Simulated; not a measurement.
Carriers in CaF2 (Fm-3m)

```yaml
crystal:
  lattice:
    - [0.00000, 2.71945, 2.71945]
    - [2.71945, 0.00000, 2.71945]
    - [2.71945, 2.71945, 0.00000]
  atoms:
    - { symbol: Ca, position: [0.00000, 0.00000, 0.00000] }
    - { symbol: F, position: [0.25000, 0.25000, 0.25000] }
    - { symbol: F, position: [0.75000, 0.75000, 0.75000] }
```

The conventional cell has a = 5.439 Å, b = 5.439 Å, c = 5.439 Å, α = 90.00°, β = 90.00°, γ = 90.00°. Ca (atom 1) is surrounded by 8 F at 2.36 Å. F (atom 2) is surrounded by 4 Ca at 2.36 Å.

Computed, not measured; unless marked otherwise by r²SCAN, all-electron LAPW, scalar-relativistic. k mesh 8×8×8, fixed occupations, basis error target 1 meV/atom. The cell was relaxed by PAW under this functional. This phase needn't be the one found at ambient conditions.

Extrema are searched on a 10×10×10 mesh and refined by Newton steps; masses come from band slopes 0.005 Å⁻¹ away, 1/m* = (1/ħ²) d²E/dk², negative for holes (the finite step makes the lightest masses up to about 3 % heavy). k is in units of the reciprocal vectors.

Q: Where are the band edges, and is the gap direct?

A: The valence maximum lies at X (0.000, -0.500, -0.500) and the conduction minimum at Gamma (0.000, 0.000, 0.000), so the generalised Kohn-Sham gap of 8.030 eV is indirect; the least direct gap on the mesh is 8.291 eV. A further conduction extremum at X (0.000, -0.500, -0.500) lies 0.760 eV from the edge (3 equivalent points).

Q: What are the electron masses at the edge?

A: The principal masses are 0.56, 0.56, 0.56 mₑ. One valley has a density-of-states mass (m₁m₂m₃)^(1/3) = 0.56; the direction-averaged conductivity mass 3/Σ(1/mᵢ) is 0.56 mₑ.

Q: What are the hole masses at the edge?

A: The principal masses are 0.808, 7.18, 7.18 mₑ. One valley has a density-of-states mass (m₁m₂m₃)^(1/3) = 3.47; 3 valleys give N^(2/3) times that, 7.21; the direction-averaged conductivity mass 3/Σ(1/mᵢ) is 1.98 mₑ.

Q: Along the Cartesian direction 11-2 the conduction slope is 0.06805 eV·Å one step out. What is it four steps out, and what does that say?

A: 0.272 eV·Å, 3.997 times the first; a parabola would give 4, so the band is nearly parabolic here.

Q: What electronic dielectric constant and refractive index follow from the same bands (independent particles)?

A: ε∞ = (2.21, 2.21, 2.21), so n ≈ √ε∞ = 1.49 (mean over directions) well under the gap and the normal reflectivity is ((n − 1)/(n + 1))² = 0.038. Local fields, left out here, lower ε∞ by several per cent.

Q: Cells strained by ±0.5 % (all lengths, zz alone, equal engineering shears γ in yz, zx, xy; ions relaxed) give deformation potentials. How do the edge levels move, in eV per unit strain against the centre of the top valence set?

A: 

```
point                  k        side  bands  level (eV)  d/dlnV  d/dε_zz   d/dγ  split/ε_zz  split/γ
Gamma     0.00 0.00 0.00     valence      3      -0.261    0.17    -1.72  0.00*        7.02     1.76
Gamma     0.00 0.00 0.00  conduction      1       8.030   -6.01    -7.90  0.00*           –        –
    X   0.00 -0.50 -0.50     valence      1       0.000    0.00     0.00  0.00*           –        –
    X   0.00 -0.50 -0.50  conduction      1       8.790   -2.87    -4.62  0.00*           –        –
    X   -0.50 -0.50 0.00     valence      1       0.000    0.00    -5.69  0.00*           –        –
    X   -0.50 -0.50 0.00  conduction      1       8.790   -2.87    -5.07  0.00*           –        –
    L    -0.50 0.00 0.00     valence      2      -0.846    0.68    -1.22   0.19        0.67     3.92
    L    -0.50 0.00 0.00  conduction      2      10.240   -4.52    -6.42   0.26        0.84     9.13
    L  -0.50 -0.50 -0.50     valence      2      -0.846    0.68    -1.22  -0.56        0.67     0.00
    L  -0.50 -0.50 -0.50  conduction      2      10.240   -4.52    -6.42  -0.77        0.84     0.00
```

Sets with another level within 0.15 eV are left out, since it mixes in under strain; the reference set stays in any case. Entries marked * vanish by symmetry to first order; what they show is the residue of the finite step. These cells use a basis error target of 0.5 meV/atom.

Caveats: semilocal gaps are low, and what follows the gap (onsets, screening, light masses) shifts with it.

Timing: 9 timed runs behind this (inputs of 3 atoms) needed 5.4 to 25 s of wall time each (median 9.2 s), on 2 threads of Arm Neoverse V2. For example: r2SCAN band structure, 25 s. Launch command: `dft run input.yaml --threads 2 --pin off --max-ram 6144MiB --backend cpu --events-out ev --progress --plain --runs-dir out`. The hosts were shared, so the times are rough. The program was a development build.
